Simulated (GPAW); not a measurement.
Pm:

```
Pm
1.0
     0.00000    2.58417    2.58417
     2.58417    0.00000    2.58417
     2.58417    2.58417    0.00000
Pm
1
Direct
  0.00000 0.00000 0.00000
```

This isn't the form of Pm at room conditions, which is double hcp.

| Quantity | Value |
| --- | --- |
| Program | GPAW 26.7.0 |
| Task | relaxation of cell and atoms |
| Functional | PBE |
| Potentials or basis | GPAW PAW data sets (gpaw-data 1.2.1) |
| Cutoff | 800 eV |
| Basis | pw |
| k mesh | 7 × 7 × 7 |
| Occupations | fermi-dirac, width 0.05 eV |
| Spin | collinear spin, ferromagnetic start |
| Starting moments | [4.0] μB |

At the start: pressure 1.1 GPa; volume 34.51 Å³/atom.

Where does the relaxation end?

Over 3 steps the energy falls by 4.2 meV/atom and the volume is 36.55 Å³/atom (+5.9 %); space group Fm-3m (No. 225, to 0.05 Å); moment 5.50 μB per cell.

The path:
```tsv
step	energy change (eV)	largest force (eV/Å)	pressure (GPa)	volume (Å³)
1	0.0000	0.0000	1.05	34.51
2	-0.0015	0.0000	0.86	34.85
3	-0.0042	0.0000	0.02	36.55
```

Final structure:
```
CELL_PARAMETERS angstrom
0.00000 2.63408 2.63408
2.63408 0.00000 2.63408
2.63408 2.63408 0.00000
ATOMIC_POSITIONS crystal
Pm 0.00000 0.00000 0.00000
```

Caveat: one-centre terms of the f shell are cut off; the magnetic or orbital state may not be the lowest; each step starts from the last one's moments, so a moment once lost doesn't come back; the real-space grid changes only in steps as the cell moves.

Timing: the PBE cell relaxation behind this took 1.7 min of wall time on one thread of Arm Neoverse V2. The host was shared, so the time is rough.
